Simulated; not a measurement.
Bulk crystal (B2W) after relaxation:

```cif
data_structure
_symmetry_space_group_name_H-M 'P 1'
_symmetry_Int_Tables_number 1
_cell_length_a 3.0064
_cell_length_b 3.0064
_cell_length_c 3.3515
_cell_angle_alpha 90.000
_cell_angle_beta 90.000
_cell_angle_gamma 120.000
_cell_volume 26.23
loop_
_atom_site_label
_atom_site_type_symbol
_atom_site_fract_x
_atom_site_fract_y
_atom_site_fract_z
_atom_site_occupancy
B1 B 0.33333 0.66667 0.50000 1
B2 B 0.66667 0.33333 0.50000 1
W1 W 0.00000 0.00000 0.00000 1
```

Miller indices refer to the conventional cell of P6/mmm (No. 191), a = 3.006 Å, b = 3.006 Å, c = 3.351 Å, α = 90.00°, β = 90.00°, γ = 120.00°.

Consider the (001) slab of 8 planes, 11.7 Å thick with 15 Å of vacuum as cut; outer planes W (top) and B (bottom), all atoms relaxed.

Level of theory: DFT r2SCAN, scalar-relativistic, plane waves, PAW. Cutoff 500 eV; k points 12×12×1 on the computed 12-atom cell (Γ-centred); Gaussian smearing, width 0.10 eV; no spin polarisation. The cell repeats along c with a dipole correction in the vacuum.

Question: Estimate the surface energy (mean of both faces).

Answer: 1.81 J/m².

Question: Give the work function.

Answer: 4.83 eV (top), 5.96 eV (bottom).

Question: Give the dipole of the slab along +c, per cell.

Answer: 0.05 e·Å.

Question: The top two planes lie 1.676 Å apart in the bulk. How does relaxation change this?

Answer: The spacing becomes 1.420 Å (-15.3 %).

Spin-orbit coupling is left out, which matters for the bands of heavy elements.

Wall time of the runs, where recorded: r2SCAN single point (2 runs, 3 to 12 atoms), 4.5 to 43 s each; r2SCAN cell relaxation (3 atoms), 2.5 min; r2SCAN relaxation (12 atoms), 5.3 min. They ran on one thread of Intel Xeon Platinum 8488C (Sapphire Rapids) or Intel Xeon at 2.5 GHz (Skylake/Cascade Lake), where recorded. This isn't a like-for-like benchmark. Some hosts were shared, so the times are rough. The program was a development build.
